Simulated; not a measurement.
## Second-order optical response of BN

Theory: DFT PBEsol, scalar-relativistic, plane waves, PAW. Plane waves to 420 eV; Γ-centred k mesh 12×12×12; fixed occupations. No spin polarisation. Phonons by linear response, acoustic sum rule imposed.

The cell, relaxed at this level:
```
CELL_PARAMETERS angstrom
0.00000 1.80285 1.80285
1.80285 0.00000 1.80285
1.80285 1.80285 0.00000
ATOMIC_POSITIONS crystal
B 0.00000 0.00000 0.00000
N 0.75000 0.75000 0.75000
```

Question: Give the static, clamped-ion nonlinear coefficients d_iJ = χ⁽²⁾/2 (pm/V, Voigt columns xx yy zz yz xz xy).

Answer:
```
x    0.0  0.0  0.0 -2.7  0.0  0.0
y    0.0  0.0  0.0  0.0 -2.7  0.0
z    0.0  0.0  0.0  0.0  0.0 -2.7
```
The largest is 2.7 pm/V, at a Kohn–Sham gap of 4.30 eV; a functional that narrows the gap inflates it.

A run of the PBEsol phonon calculation behind this needed 1.7 min of wall time on one thread of Arm Neoverse V1, with a peak memory of 0.62 GiB. The host was shared, and the program was a development build.
